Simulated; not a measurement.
**GaP: the effect of functional**

The system is GaP.

```xyz
4
Lattice="1.9168 1.1066 6.3439 -1.9168 1.1066 6.3439 0.0000 -2.2133 6.3439" Properties=species:S:1:pos:R:3 pbc="T T T"
Ga    0.0000    0.0000   10.7458
Ga    0.0000    0.0000    8.2859
P     0.0000    0.0000   17.9395
P     0.0000    0.0000    1.0922
```

Measurements of this composition are mostly on another form, of space group No. 216.

The cell isn't the ideal one: volume scaled by 0.96.

Alike in all runs:

```yaml
Program: an electronic-structure code
Task: single point
Potentials_or_basis: all-electron LAPW, scalar-relativistic
Basis_error_allowed: 0.002 eV/atom
k_mesh: 8 × 8 × 8
Occupations: fermi-dirac, width 0.05 eV
Spin: no spin polarisation
```

| functional | cutoff | gap on the mesh (eV) | pressure (GPa) | largest force (eV/Å) |
| --- | --- | --- | --- | --- |
| LDA | 295 eV (chosen from the basis error) | 0.72 | -2.0 | 0.24 |
| PBEsol | 294 eV (chosen from the basis error) | ? | ? | ? |
| r2SCAN | 294 eV (chosen from the basis error) | 1.07 | 0.9 | 0.17 |

What does the run with functional PBEsol give?

gap on the mesh 0.73 eV; pressure 0.2 GPa; largest force 0.21 eV/Å.

A k mesh can miss the band edges.

Wall-clock times with 4 atoms in the input: LDA single point, 22 s; PBEsol single point, 22 s; r2SCAN single point, 25 s. They ran on 2 threads of Arm Neoverse V2. Each time covers all that its run computed. The hosts were shared, so the times are rough. The program was a development build.
